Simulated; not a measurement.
InGaP₂: how the energy converges with the cutoff

InGaP₂, R3m, a = 4.055 Å, c = 19.903 Å. The structure is a Materials Project entry; whether it is the stable form wasn't checked. The program: r2SCAN, PAW, cutoff varied, Γ-centred 12×12×12 mesh on 4 atoms, Gaussian smearing 0.02 eV; no spin polarisation. Single points at one geometry, the cutoff alone changed; ΔE is the energy at zero smearing over the run at 850 eV (runs within 0.3 meV/atom of it are left out). The runs up to 460 eV lie under the cutoff recommended for these PAW datasets.

```
cutoff (eV)  ΔE (meV/atom)
        150       24566.30
        200        4500.47
        250         637.90
        300          65.42
        350           7.51
        380           4.00
        460           1.59
        500           0.94
        520           0.74
        600              ?
```

Task: Assume ΔE falls exponentially with the cutoff, fit y = ln ΔE against x, the cutoff in eV, to the other rows, and predict the missing value.

Result: y = 10.109, 8.412, 6.458, 4.181, 2.016, 1.386, 0.464, -0.062, -0.301. Means x = 345.6, y = 3.6292; Σ(Δx)² = 139222, ΣΔxΔy = -3961; the slope is their ratio. y = 13.46 − 0.02845 x, a factor of ten per 81 eV. At 600 eV this gives ΔE = 0.03 meV/atom. The run gave 0.40, a ratio of 0.07. Between neighbouring rows the decay runs from a factor of ten per 51 eV to one per 299 eV, so one exponential is only a rough guide. The fast fall gives way to a slow tail, so a fit to low cutoffs promises convergence too early.

Cost: 12 of the runs behind this (r2SCAN single point; inputs of 4 atoms) took 36 s to 4.3 min of wall time each (median 93 s), on one thread of Intel Xeon at 2.5 GHz (Skylake/Cascade Lake) or virtual AMD Turin (Zen 5). Launch command: `dft run input.yaml --threads 1 --pin off --max-ram 2560MiB --backend cpu --events-out ev --progress --plain --runs-dir out`. The hosts were shared with other jobs. The program was a development build.
